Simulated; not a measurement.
**LDA, PBE, PBEsol and r²SCAN on LaAs**

```xyz
2
Lattice="0.0000 3.0625 3.0625 3.0625 0.0000 3.0625 3.0625 3.0625 0.0000" Properties=species:S:1:pos:R:3 pbc="T T T"
La    0.0000    0.0000    0.0000
As    3.0625    3.0625    3.0625
```

Atom numbers follow the list: La1, As2.

The cell is COD entry 9008656, as deposited and not checked against the literature; nothing was relaxed.

No spin–orbit coupling, which matters for the heavy atoms here.

One fixed cell is solved with several functionals by full-potential LAPW, scalar-relativistically. A positive pressure means that the functional wants a larger cell.

Numerical set-up: a Γ-centred 12×12×12 k mesh, Fermi–Dirac smearing of 0.05 eV, basis error target 1 meV/atom, no spin polarisation.

Task: One of the runs gave P (GPa) = 2.38, lowest level at Γ above −25 eV, from the valence-band top or, without a gap, the Fermi level (eV) = -15.57. Which setting was it?
A. LDA
B. r²SCAN
C. PBE
D. PBEsol

Result: C. The full set:
```tsv
setting	P (GPa)	lowest level at Γ above −25 eV, from the valence-band top or, without a gap, the Fermi level (eV)
PBE	2.38	-15.57
LDA	-2.11	-15.52
PBEsol	-0.49	-15.51
r²SCAN	2.79	-16.29
```

Run times: 4 timed runs behind this (inputs of 2 atoms) took 9.5 to 20 s of wall time each, on one thread (processor not recorded). The program was a development build.
